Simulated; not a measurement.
**YbB6: the effect of fixed moment**

YbB6:

```xyz
7
Lattice="4.1444 0.0000 0.0000 0.0000 4.1444 0.0000 0.0000 0.0000 4.1444" Properties=species:S:1:pos:R:3 pbc="T T T"
Yb    0.0000    0.0000    0.0000
B     2.0722    2.0722    3.2865
B     2.0722    2.0722    0.8579
B     2.0722    3.2865    2.0722
B     3.2865    2.0722    2.0722
B     2.0722    0.8579    2.0722
B     0.8579    2.0722    2.0722
```

Alike in all runs:

* Program: an electronic-structure code
* Task: single point
* Functional: PBEsol
* Potentials or basis: built-in PAW
* Cutoff: 420 eV (not typed: the program's choice for these potentials)
* k mesh: 6 × 6 × 6
* Occupations: fermi-dirac, width 0.05 eV

```csv
fixed moment,spin,starting moments,energy over the lowest run (meV/atom),pressure (GPa),largest force (eV/Å)
0,"collinear spin, program default start",-,0.0,-2.9,1.62
0.2,"collinear spin, ferromagnetic start","[0.2, 0.0, 0.0, 0.0, 0.0, 0.0, 0.0] μB",2.1,-2.9,1.64
0.5,"collinear spin, ferromagnetic start","[0.5, 0.0, 0.0, 0.0, 0.0, 0.0, 0.0] μB",21.0,-3.2,1.71
0.8,"collinear spin, ferromagnetic start","[0.8, 0.0, 0.0, 0.0, 0.0, 0.0, 0.0] μB",59.1,-3.4,1.83
1,"collinear spin, ferromagnetic start","[1.0, 0.0, 0.0, 0.0, 0.0, 0.0, 0.0] μB",91.1,-3.4,1.93
1.2,"collinear spin, ferromagnetic start","[1.2, 0.0, 0.0, 0.0, 0.0, 0.0, 0.0] μB",128.2,-3.3,2.07
1.5,"collinear spin, ferromagnetic start","[1.5, 0.0, 0.0, 0.0, 0.0, 0.0, 0.0] μB",?,?,?
2,"collinear spin, ferromagnetic start","[2.0, 0.0, 0.0, 0.0, 0.0, 0.0, 0.0] μB",324.0,-2.5,2.41
```

**Question.** What does the run with fixed moment 1.5 give?

**Answer.** Energy over the lowest run 196.3 meV/atom; pressure -3.1 GPa; largest force 2.27 eV/Å.

Worked out: A parabola through the other rows of the energy over the lowest run, of slope 236 meV/atom per unit of fixed moment there, gives 189.5 meV/atom, against the run's 196.3. A parabola through the other rows of the pressure, of slope 0.844 GPa per unit of fixed moment there, gives -3.1 GPa, against the run's -3.1. A parabola through the other rows of the largest force, of slope 0.492 eV/Å per unit of fixed moment there, gives 2.16 eV/Å, against the run's 2.27.

Caveats: the total moment is fixed, so each spin has its own Fermi level; the PAW data sets come from PBE, with cores solved anew for the run's functional, which leaves a small shift of forces and pressure; forces of over 1 eV/Å show positions far from the minimum, so gaps and moduli don't describe the material at rest; the thresholds are loose for stress.

Time and hardware: 8 timed runs behind this (PBEsol single point; inputs of 7 atoms) needed 2 to 4 s of wall time each (median 3.2 s), on 4 threads of Arm Neoverse V2. Launch command: `dft run input.yaml --threads 4 --pin off --max-ram 11264MiB --backend cpu --events-out ev --progress --plain --runs-dir out`. The hosts were shared with other jobs. The program was a development build.
